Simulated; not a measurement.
C on a N site in GaN

The calculation used DFT PBE, scalar-relativistic, plane waves, PAW. (420 eV cutoff, 3×3×3 k-mesh, Gaussian smearing of 0.01 eV, collinear spin in charge 0 alone)

Host crystal, relaxed:

```
CELL_PARAMETERS angstrom
0.00000 2.27424 2.27424
2.27424 0.00000 2.27424
2.27424 2.27424 0.00000
ATOMIC_POSITIONS crystal
Ga 0.00000 0.00000 0.00000
N 0.75000 0.75000 0.75000
```

Supercell of 16 atoms, rows in host cell vectors: 0 -2 2; 0 0 2; -2 0 2. Atoms relax at the host's cell, keeping the symmetry that the supercell leaves at the site. The cell is small, so energies carry finite-size errors of tenths of an eV. The host's Kohn–Sham gap is 1.54 eV.

Defect: C on a N site at (0.750, 0.750, 0.750) of the host cell, charge +1.

Q: Give the relaxed supercell.

A:
```xyz
16
Lattice="0.0000 4.5485 -4.5485 4.5485 4.5485 0.0000 4.5485 0.0000 -4.5485" Properties=species:S:1:pos:R:3 pbc="T T T"
Ga    2.2913   -0.0171   -2.2913
Ga    4.5545    2.2682   -2.2682
Ga    2.2682    2.2682   -4.5545
Ga    4.5545    4.5545   -4.5545
Ga    4.5314   -0.0171   -4.5314
Ga    6.8398    2.2913   -4.5314
Ga    4.5314    2.2913   -6.8398
Ga    6.8167    4.5545   -6.8167
C     1.1371    1.1371   -1.1371
N     3.4114    3.4114   -1.1422
N     1.1422    3.4114   -3.4114
N     3.4114    5.6805   -3.4114
N     3.4114    1.1422   -3.4114
N     5.6805    3.4114   -3.4114
N     3.4114    3.4114   -5.6805
N     5.6856    5.6856   -5.6856
```
Around the defect: 4 Ga at 2.00 Å. The run ended with a moment of 0.00 μB (no spin polarisation).

This zinc-blende form isn't the usual stable structure of the compound.

Wall-clock times with 16 atoms in the input, where recorded: PBE single point, 2.4 s on 4 threads of Arm Neoverse V1; PBE relaxation (3 runs), 8.9 to 11 s each on 4 threads of Arm Neoverse V2. Launch command of the longest: `dft run input.yaml --threads 4 --pin off --max-ram 10240MiB --backend cpu --events-out ev --progress --plain --runs-dir out`. The times give a sense of scale, and aren't a controlled comparison. The machines were shared with other jobs. The program was a development build.
